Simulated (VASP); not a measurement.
The system is Sn2Ir.

```xyz
3
Lattice="0.0000 3.1690 3.1690 3.1690 0.0000 3.1690 3.1690 3.1690 0.0000" Properties=species:S:1:pos:R:3 pbc="T T T"
Ir    0.0000    0.0000    0.0000
Sn    4.7535    4.7535    4.7535
Sn    1.5845    1.5845    1.5845
```

- Program: VASP 6.6.1
- Task: single point
- Functional: PBE
- Potentials or basis: VASP PAW PBE potentials, release 64 (Ir, Sn_d)
- Cutoff: 520 eV
- k mesh: 7 × 7 × 7
- Occupations: fermi-dirac, width 0.05 eV
- Spin: no spin polarisation

On this cell: pressure 5.3 GPa; largest force zero by symmetry; band gap on the k mesh none (metal or under the smearing width).

The same run follows on a disturbed copy (atoms moved at random, drawn with an rms of 0.05 Å):

```
Ir Sn
1.0
     0.00000    3.16900    3.16900
     3.16900    0.00000    3.16900
     3.16900    3.16900    0.00000
Ir Sn
1 2
Direct
  0.98567 0.01274 0.99549
  0.75928 0.74769 0.73620
  0.24717 0.25754 0.24594
```

Task: What does the disturbed cell give?

Result: The energy (extrapolated to zero smearing) moves by +10.5 meV/atom; pressure 5.6 GPa; largest force 0.594 eV/Å; band gap on the k mesh none (metal or under the smearing width).

Forces in eV/Å, atoms in the order of the input:
```
Ir  -0.416  0.353  0.165
Sn   0.553 -0.199 -0.086
Sn  -0.137 -0.155 -0.079
```

Stress tensor (GPa, compression positive):
```
 5.69 -0.08  0.03
-0.08  5.51 -1.07
 0.03 -1.07  5.55
```

Timing: of two timed runs behind this (PBE single point; inputs of 3 atoms), the shorter needed 22 s of wall time and the longer 2.8 min, on one MPI rank of Intel Xeon 6975P-C (Granite Rapids). Launch command: `mpirun -np 1 vasp_std > vasp.out`. The hosts were shared, so the times are rough.
